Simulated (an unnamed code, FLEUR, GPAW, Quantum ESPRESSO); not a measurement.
## How the bulk modulus moves from PBEsol to LDA

Computed bulk modulus (GPa) at each level. Moduli come from Birch-Murnaghan fits over scaled cells with fixed shape and fractions. Among the elements in a form other than the usual one at room conditions: Pb, Sb. Not every cell is the stable form of its formula. Spin polarisation and spin-orbit coupling are off unless named.

- PBEsol: unnamed code (all-electron LAPW, scalar-relativistic) for Pb, MgSe, MgS, Sb, RhAl, IrAl; Quantum ESPRESSO (PseudoDojo 0.4.1 SR PBEsol standard) for PbTe, PbSe; GPAW (PAW data sets generated for this functional) for Ge; cutoffs 600 to 1170 eV for plane waves; k meshes of 343 to 1000 points
- LDA: unnamed code (all-electron LAPW, scalar-relativistic) for Pb, MgSe, MgS, Sb, RhAl, IrAl; FLEUR (all-electron) for PbTe; Quantum ESPRESSO (PseudoDojo 0.4.1 SR LDA standard) for PbSe; GPAW (the program's PAW data sets (release 1.2.1) made for this functional) for Ge; cutoffs 600 to 1170 eV for plane waves; k meshes of 343 to 1000 points

```csv
crystal,PBEsol,LDA
Pb (Fd-3m),30.5,33.8
PbTe (Fm-3m),44.9,49.5
MgSe (F-43m),47.5,50.7
PbSe (Fm-3m),53.2,57.4
MgS (F-43m),57.7,61.5
Ge (Fd-3m),67.2,71.5
Sb (Im-3m),67.4,70.4
RhAl (Pm-3m),212.2,225.4
IrAl (Pm-3m),245.8,258.3
```

Problem. How do the values move from PBEsol?

Solution. LDA lies above PBEsol in 9 of 9 crystals, with a median shift of +6.6 % (+4.5 % for Sb to +10.8 % for Pb). The figures use the values as printed. Spin-orbit coupling, where left out, moves volumes and moduli of the heaviest elements a little. Meshes of this size aren't converged for the metals. LDA stands for any of its common fits to the electron gas. Columns can differ in programs, potentials, basis sets and cutoffs within a row, which adds scatter of its own.

Time and hardware: wall time, on one thread of various AMD EPYC, Arm Neoverse and Intel Xeon processors: LDA equation of state in the unnamed code (6 runs), 8.5 s to 4.3 min each; PBEsol equation of state in the unnamed code (6 runs), 24 s to 6 min each. Each time covers all that its run computed. The hosts were shared, and the unnamed code was a development build. The version of Quantum ESPRESSO was 7.5.
